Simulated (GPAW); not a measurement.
# AlN (F-43m) in GPAW: a series of runs, part 2 of 2

GPAW 26.7.0. The steps go on from the part before.

## 3. Equation of state, M06-L+D4

File run.py:

```python
from ase.calculators.mixing import SumCalculator
from ase.eos import EquationOfState
from ase.io import Trajectory, read
from ase.units import GPa
from dftd4.ase import DFTD4
from gpaw import GPAW, PW

atoms = read('AlN.xyz')

traj = Trajectory('eos.traj', 'w')
volumes, energies = [], []
for x in [0.94, 0.96, 0.98, 1.0, 1.02, 1.04, 1.06]:
    a = atoms.copy()
    a.set_cell(atoms.cell * x**(1 / 3), scale_atoms=True)
    calc = GPAW(mode=PW(800),
                xc='M06-L',
                kpts={'size': (10, 10, 10), 'gamma': True},
                occupations={'name': 'fermi-dirac', 'width': 0.05},
                nbands=11,
                convergence={'density': 1e-05, 'energy': 1e-05},
                maxiter=150,
                txt=f'eos-{x:.2f}.txt')
    a.calc = SumCalculator([calc, DFTD4(method='m06l')])
    energies.append(a.get_potential_energy())
    volumes.append(a.get_volume())
    p = -a.get_stress()[:3].mean() / GPa
    calc.write(f'eos-{x:.2f}.gpw')
    traj.write(a)
    print(f'{x:.2f} {volumes[-1]:10.4f} A^3 {energies[-1]:14.6f} eV {p:9.3f} GPa', flush=True)

v0, e0, B = EquationOfState(volumes, energies, eos='birchmurnaghan').fit()
print(f'V0 = {v0:.4f} A^3, E0 = {e0:.6f} eV, B0 = {B / GPa:.2f} GPa')
```

File AlN.xyz:

```xyz
2
Lattice="0.0000000000 2.1839935596 2.1839935596 2.1839935596 0.0000000000 2.1839935596 2.1839935596 2.1839935596 0.0000000000" Properties=species:S:1:pos:R:3 pbc="T T T"
Al     0.0000000000      0.0000000000      0.0000000000
N      1.0919967798      1.0919967798      1.0919967798
```

Potentials or basis: GPAW PAW data sets (gpaw-data 1.2.1), pw.

The run is started by

```bash
OMP_NUM_THREADS=1 python run.py
```

Run time: 10 min. Hardware: 1 thread of Arm Neoverse V1, shared host; peak memory 0.51 GiB.

Results (log left out):

```
Equilibrium volume : 10.22 Å³/atom (rough: see the caveat)
Bulk modulus       : 212 GPa (rough)
```

Energy against volume, from the lowest point:
| volume (Å³/atom) | energy (meV/atom) |
| --- | --- |
| 9.792 | 12.85 |
| 10.001 | 3.19 |
| 10.209 | 0.00 |
| 10.417 | 2.35 |
| 10.626 | 9.78 |
| 10.834 | 21.76 |
| 11.042 | 37.80 |

Caveat: the PAW data sets were made with another functional, which shifts forces and pressure a little.

## 4. Equation of state, PBE

Edit run.py of step 3 so:

```diff
@@ -1,2 +1,3 @@
-from ase.calculators.mixing import SumCalculator
+import spglib
+from ase import Atoms
 from ase.eos import EquationOfState
@@ -4,6 +5,10 @@
 from ase.units import GPa
-from dftd4.ase import DFTD4
-from gpaw import GPAW, PW
+from gpaw import GPAW, PW, setup_paths
 
-atoms = read('AlN.xyz')
+setup_paths.insert(0, '.')
+
+atoms = read('AlN.cif')
+cell, positions, numbers = spglib.find_primitive(
+    (atoms.cell[:], atoms.get_scaled_positions(), atoms.numbers), symprec=1e-4)
+atoms = Atoms(numbers, cell=cell, scaled_positions=positions, pbc=True)
 
@@ -15,3 +20,3 @@
     calc = GPAW(mode=PW(800),
-                xc='M06-L',
+                xc='PBE',
                 kpts={'size': (10, 10, 10), 'gamma': True},
@@ -22,4 +27,4 @@
                 txt=f'eos-{x:.2f}.txt')
-    a.calc = SumCalculator([calc, DFTD4(method='m06l')])
-    energies.append(a.get_potential_energy())
+    a.calc = calc
+    energies.append(a.get_potential_energy(force_consistent=True))
     volumes.append(a.get_volume())
```

File AlN.cif:

```cif
data_AlN
_cell_length_a 4.36798712
_cell_length_b 4.36798712
_cell_length_c 4.36798712
_cell_angle_alpha 90.00000000
_cell_angle_beta 90.00000000
_cell_angle_gamma 90.00000000
_space_group_name_H-M_alt 'F-43m'
_space_group_name_Hall 'F -4 2 3'
_space_group_IT_number 216
loop_
_space_group_symop_operation_xyz
'x,y,z'
'y,-x,-z'
'-x,-y,z'
'-y,x,-z'
'x,-y,-z'
'y,x,z'
'-x,y,-z'
'-y,-x,z'
'z,x,y'
'-z,y,-x'
'z,-x,-y'
'-z,-y,x'
'-z,x,-y'
'z,y,x'
'-z,-x,y'
'z,-y,-x'
'y,z,x'
'-x,-z,y'
'-y,z,-x'
'x,-z,-y'
'-y,-z,x'
'x,z,y'
'y,-z,-x'
'-x,z,-y'
'x,y+1/2,z+1/2'
'y,-x+1/2,-z+1/2'
'-x,-y+1/2,z+1/2'
'-y,x+1/2,-z+1/2'
'x,-y+1/2,-z+1/2'
'y,x+1/2,z+1/2'
'-x,y+1/2,-z+1/2'
'-y,-x+1/2,z+1/2'
'z,x+1/2,y+1/2'
'-z,y+1/2,-x+1/2'
'z,-x+1/2,-y+1/2'
'-z,-y+1/2,x+1/2'
'-z,x+1/2,-y+1/2'
'z,y+1/2,x+1/2'
'-z,-x+1/2,y+1/2'
'z,-y+1/2,-x+1/2'
'y,z+1/2,x+1/2'
'-x,-z+1/2,y+1/2'
'-y,z+1/2,-x+1/2'
'x,-z+1/2,-y+1/2'
'-y,-z+1/2,x+1/2'
'x,z+1/2,y+1/2'
'y,-z+1/2,-x+1/2'
'-x,z+1/2,-y+1/2'
'x+1/2,y,z+1/2'
'y+1/2,-x,-z+1/2'
'-x+1/2,-y,z+1/2'
'-y+1/2,x,-z+1/2'
'x+1/2,-y,-z+1/2'
'y+1/2,x,z+1/2'
'-x+1/2,y,-z+1/2'
'-y+1/2,-x,z+1/2'
'z+1/2,x,y+1/2'
'-z+1/2,y,-x+1/2'
'z+1/2,-x,-y+1/2'
'-z+1/2,-y,x+1/2'
'-z+1/2,x,-y+1/2'
'z+1/2,y,x+1/2'
'-z+1/2,-x,y+1/2'
'z+1/2,-y,-x+1/2'
'y+1/2,z,x+1/2'
'-x+1/2,-z,y+1/2'
'-y+1/2,z,-x+1/2'
'x+1/2,-z,-y+1/2'
'-y+1/2,-z,x+1/2'
'x+1/2,z,y+1/2'
'y+1/2,-z,-x+1/2'
'-x+1/2,z,-y+1/2'
'x+1/2,y+1/2,z'
'y+1/2,-x+1/2,-z'
'-x+1/2,-y+1/2,z'
'-y+1/2,x+1/2,-z'
'x+1/2,-y+1/2,-z'
'y+1/2,x+1/2,z'
'-x+1/2,y+1/2,-z'
'-y+1/2,-x+1/2,z'
'z+1/2,x+1/2,y'
'-z+1/2,y+1/2,-x'
'z+1/2,-x+1/2,-y'
'-z+1/2,-y+1/2,x'
'-z+1/2,x+1/2,-y'
'z+1/2,y+1/2,x'
'-z+1/2,-x+1/2,y'
'z+1/2,-y+1/2,-x'
'y+1/2,z+1/2,x'
'-x+1/2,-z+1/2,y'
'-y+1/2,z+1/2,-x'
'x+1/2,-z+1/2,-y'
'-y+1/2,-z+1/2,x'
'x+1/2,z+1/2,y'
'y+1/2,-z+1/2,-x'
'-x+1/2,z+1/2,-y'
loop_
_atom_site_label
_atom_site_type_symbol
_atom_site_symmetry_multiplicity
_atom_site_Wyckoff_symbol
_atom_site_fract_x
_atom_site_fract_y
_atom_site_fract_z
_atom_site_occupancy
Al1 Al 4 a 0.0000000000 0.0000000000 0.0000000000 1
N1 N 4 d 0.2500000000 0.2500000000 0.7500000000 1
```

Potentials or basis: PAW data sets generated in the run's folder for this functional, pw.

The run is started by

```bash
gpaw-setup -f PBE Al N
OMP_NUM_THREADS=1 python run.py
```

Wall time 86 s (1 thread of Arm Neoverse V1, shared host); peak memory 0.21 GiB.

It converged, with:

```
Equilibrium volume                      : 10.75 Å³/atom
Bulk modulus                            : 192 GPa
Pressure derivative of the bulk modulus : 4.0 (rough: it moves with the points fitted)
```

Energy against volume, from the lowest point:
| volume (Å³/atom) | energy (meV/atom) |
| --- | --- |
| 9.792 | 59.37 |
| 10.001 | 34.97 |
| 10.209 | 17.37 |
| 10.417 | 6.04 |
| 10.626 | 0.47 |
| 10.834 | 0.00 |
| 11.042 | 4.14 |

## 5. Equation of state, r2SCAN+D3(BJ)

File run.py:

```python
from ase.calculators.mixing import SumCalculator
from ase.eos import EquationOfState
from ase.io import Trajectory
from ase.spacegroup import crystal
from ase.units import GPa
from dftd3.ase import DFTD3
from gpaw import GPAW, PW

# Al 4a
# N 4d
atoms = crystal(['Al', 'N'],
                basis=[[0.0, 0.0, 0.0],
                       [0.25, 0.25, 0.75]],
                spacegroup=216, setting=1,  # F-43m
                cellpar=[4.36798712, 4.36798712, 4.36798712, 90.0, 90.0, 90.0],
                primitive_cell=True)

traj = Trajectory('eos.traj', 'w')
volumes, energies = [], []
for x in [0.94, 0.96, 0.98, 1.0, 1.02, 1.04, 1.06]:
    a = atoms.copy()
    a.set_cell(atoms.cell * x**(1 / 3), scale_atoms=True)
    calc = GPAW(mode=PW(800),
                xc='MGGA_X_R2SCAN+MGGA_C_R2SCAN',
                kpts={'size': (10, 10, 10), 'gamma': True},
                occupations={'name': 'fermi-dirac', 'width': 0.05},
                nbands=11,
                convergence={'density': 1e-05, 'energy': 1e-05},
                maxiter=150,
                txt=f'eos-{x:.2f}.txt')
    a.calc = SumCalculator([calc, DFTD3(method='r2scan', damping='d3bj')])
    energies.append(a.get_potential_energy())
    volumes.append(a.get_volume())
    p = -a.get_stress()[:3].mean() / GPa
    calc.write(f'eos-{x:.2f}.gpw')
    traj.write(a)
    print(f'{x:.2f} {volumes[-1]:10.4f} A^3 {energies[-1]:14.6f} eV {p:9.3f} GPa', flush=True)

v0, e0, B = EquationOfState(volumes, energies, eos='birchmurnaghan').fit()
print(f'V0 = {v0:.4f} A^3, E0 = {e0:.6f} eV, B0 = {B / GPa:.2f} GPa')
```

Potentials or basis: GPAW PAW data sets (gpaw-data 1.2.1), pw.

The run is started by

```bash
OMP_NUM_THREADS=1 python run.py
```

It took 4.2 min on 1 thread of Arm Neoverse V1, shared host; peak memory 0.41 GiB.

Results (log left out):

```yaml
Equilibrium_volume: "10.40 Å³/atom (rough: see the caveat)"
Bulk_modulus: 213 GPa (rough)
```

Energy against volume, from the lowest point:
```
volume (Å³/atom)  energy (meV/atom)
           9.792              25.96
          10.001              10.82
          10.209               2.39
          10.417               0.00
          10.626               3.23
          10.834              11.41
          11.042              24.05
```

Caveat: the PAW data sets were made with another functional, which shifts forces and pressure a little.
